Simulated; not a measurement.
# Sr3AsN: do energies and stresses tell the same story?

Level of theory: DFT r2SCAN, scalar-relativistic, plane waves, PAW.

Cutoff 500 eV; k points 6×6×6 on the computed 5-atom cell (Γ-centred); Gaussian smearing, width 0.02 eV; no spin polarisation.

Relaxed cell: Pm-3m, a = 5.086 Å, b = 5.086 Å, c = 5.086 Å, α = 90.00°, β = 90.00°, γ = 90.00°, 5 atoms in the primitive cell. Whether it is the stable form of this composition wasn't checked.

Energies at zero smearing and pressures from the stress tensor, at volumes with shape and atoms relaxed:
```csv
V (Å³/atom),E − E(first) (meV/atom),P (GPa)
24.740,0.00,3.68
25.530,-13.11,1.69
26.319,-17.17,0.00
27.109,-13.49,-1.45
27.898,-3.18,-2.70
```

Task: Check P = −dE/dV between neighbouring volumes, and get the bulk modulus from the pressures alone.

Result: With 1 eV/Å³ = 160.2 GPa:
```csv
middle V (Å³/atom),−ΔE/ΔV (GPa),mean P (GPa)
25.135,2.660,2.686
25.924,0.825,0.846
26.714,-0.746,-0.728
27.504,-2.092,-2.075
```

The two differ by 0.03 GPa at most. The mean of two end pressures misses the average over a step by about ΔV² P″/12, up to 0.03 GPa here; with that taken off 0.00 GPa remains. Around V = 26.319 Å³/atom, the two neighbours give B = −V ΔP/ΔV = 26.319 × 3.15 / 1.579 = 52.5 GPa, against B0 = 52.3 GPa from the Birch–Murnaghan fit of the energies.

Wall time of the runs with 5 atoms in the input, where recorded: r2SCAN single point (5 runs), 4.7 to 29 s each; r2SCAN cell relaxation, 17 s. They ran on one thread (processor not recorded). Each time covers all that its run computed. The program was a development build.
